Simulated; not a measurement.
Crystal: MgSe.

```xyz
2
Lattice="0.0000 2.7255 2.7255 2.7255 0.0000 2.7255 2.7255 2.7255 0.0000" Properties=species:S:1:pos:R:3 pbc="T T T"
Se    2.7255    2.7255    2.7255
Mg    0.0000    0.0000    0.0000
```

```yaml
Program: an electronic-structure code
Task: relaxation of cell and atoms
Functional: BLYP
Potentials_or_basis: built-in PAW
Cutoff: "420 eV (not typed: the program's choice for these potentials)"
k_mesh: 8 × 8 × 8
Occupations: fermi-dirac, width 0.05 eV
Spin: no spin polarisation
```

At the start: volume 20.25 Å³/atom.

**Question.** Where does the relaxation end?

**Answer.** It ends after 5 steps and the volume is 21.71 Å³/atom (+7.2 %); space group Fm-3m (No. 225, to 0.05 Å).

The path:
```
step  energy change (eV)  largest force (eV/Å)  volume (Å³)
   1              0.0000                0.0000        40.49
   2             -0.0367                0.0000        43.99
   3             -0.0381                0.0000        43.48
   4             -0.0381                0.0000        43.42
   5             -0.0383                0.0000        43.42
```

Final structure:
```cif
data_structure
_symmetry_space_group_name_H-M 'P 1'
_symmetry_Int_Tables_number 1
_cell_length_a 3.9451
_cell_length_b 3.9451
_cell_length_c 3.9451
_cell_angle_alpha 60.000
_cell_angle_beta 60.000
_cell_angle_gamma 60.000
_cell_volume 43.42
loop_
_atom_site_label
_atom_site_type_symbol
_atom_site_fract_x
_atom_site_fract_y
_atom_site_fract_z
_atom_site_occupancy
Se1 Se 0.50000 0.50000 0.50000 1
Mg1 Mg 0.00000 0.00000 0.00000 1
```

Caveat: the plane-wave basis is chosen anew once the cell has moved, so the energies of steps on either side of that aren't comparable; the PAW data sets come from PBE, with cores solved anew for the run's functional, which leaves a small shift of forces and pressure.

Cost: the BLYP cell relaxation behind this (2 atoms in its input) took 5 s of wall time on 2 threads of Arm Neoverse V1, with a peak memory of 0.24 GiB. The command was `dft run input.yaml --threads 2 --pin off --max-ram 5632MiB --backend cpu --events-out ev --progress --plain --runs-dir out`. The host was shared, so the time is rough. The program was a development build.
